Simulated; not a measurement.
# WN2: the effect of functional

The system is WN2.

```
W N
1.0
     2.91641    0.00000    0.00000
    -1.45821    2.52569    0.00000
     0.00000    0.00000    3.90111
W N
1 2
Direct
  0.66667 0.33333 0.50000
  0.00000 0.00000 0.18175
  0.00000 0.00000 0.81825
```

The cell comes from a database or a generator and needn't be the stable form of this composition.

Alike in all runs:

| Property | Result |
| --- | --- |
| Program | unnamed code |
| Task | band structure |
| Potentials or basis | built-in PAW |
| k mesh | 10 × 10 × 7 |
| Occupations | fermi-dirac, width 0.05 eV |
| Spin | no spin polarisation |

```tsv
functional	cutoff	pressure (GPa)
LDA	420 eV (not typed: the program's choice for these potentials)	-12.9
PBEsol	420 eV (not typed: the program's choice for these potentials)	-6.1
RPBE	420 eV (not typed: the program's choice for these potentials)	?
revPBE	420 eV (not typed: the program's choice for these potentials)	6.9
BLYP	420 eV (not typed: the program's choice for these potentials)	15.0
r2SCAN	500 eV (not typed: the program's choice for these potentials)	-2.5
```

What does the run with functional RPBE give?

Pressure 8.3 GPa.

Caveats: the PAW data sets come from PBE, with cores solved anew for the run's functional, which leaves a small shift of forces and pressure.

Runs at the PBE level aren't shown here.

Wall times with 3 atoms in the input: PBEsol band structure, 3.6 s; BLYP band structure, 3.9 s; revPBE band structure, 4.1 s; LDA band structure, 4.5 s; RPBE band structure, 5.1 s; r2SCAN band structure, 6.6 s. They ran on 2 threads of Intel Xeon at 2.7 GHz. This isn't a like-for-like benchmark. The hosts were shared with other jobs. The program was a development build.
